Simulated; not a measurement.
Method: DFT PBE, scalar-relativistic, plane waves, PAW. All cells share a 420 eV cutoff and Γ-centred k meshes spaced at most about 0.3 Å⁻¹ (about 0.25 or finer for metals, 2π included). No spin polarisation.

These are static total energies at zero pressure.

Two forms of Zr3Si2 were relaxed alike.

A.

```xyz
5
Lattice="1.8670 1.0779 8.7164 -1.8670 1.0779 8.7164 0.0000 -2.1558 8.7164" Properties=species:S:1:pos:R:3 pbc="T T T"
Zr    0.0000    0.0000    0.0000
Zr    0.0000    0.0000    5.5885
Zr    0.0000    0.0000   20.5608
Si    0.0000    0.0000   10.3202
Si    0.0000    0.0000   15.8291
```

B.

```xyz
5
Lattice="4.0274 0.0000 0.0000 -2.0137 3.4878 0.0000 0.0000 0.0000 7.4151" Properties=species:S:1:pos:R:3 pbc="T T T"
Zr    0.0000    0.0000    0.0000
Zr    0.0000    2.3252    4.7416
Zr    2.0137    1.1626    2.6734
Si    0.0000    2.3252    1.4635
Si    2.0137    1.1626    5.9516
```

Question: Which form is favoured at zero pressure, and by what margin per atom?

Answer: B is lower, by 72 meV/atom. A has the anti-tetradymite type, space group R-3m (No. 166), 21.1 Å³/atom and no gap on its mesh; B has space group P-3m1 (No. 164), 20.8 Å³/atom and no gap. Counting Si atoms around Zr (those within 1.25 times the shortest such distance or 1.15 times the sum of covalent radii; a plus sign parts nearer from farther groups; a slash parts the counts of unlike sites), A has Zr 3/6 and B has Zr 3+1/6. In A, Zr on a site of symmetry -3m has 6 Si at 2.69 Å; Zr on a site of symmetry 3m is surrounded by 3 Si at 2.64 Å; Si has 6 Zr at 2.64–2.69 Å. In B, Zr on a site of symmetry -3m has 6 Si at 2.75 Å; Zr on a site of symmetry 3m has 3 Si at 2.62 Å, 3 Zr at 3.11 Å and 1 Si at 3.28 Å; Si has 6 Zr at 2.62–2.75 Å. Both come from invented guesses. The lowest form computed isn't among them: it has space group P4/mbm (No. 127), 18.7 Å³/atom, is reached from a Materials Project cell and lies 0.38 eV/atom below the best shown.

Cells relaxed within their symmetry can be saddle points. Some structure types and database cells were kept out of the candidates from the start, so a known form may be missing.
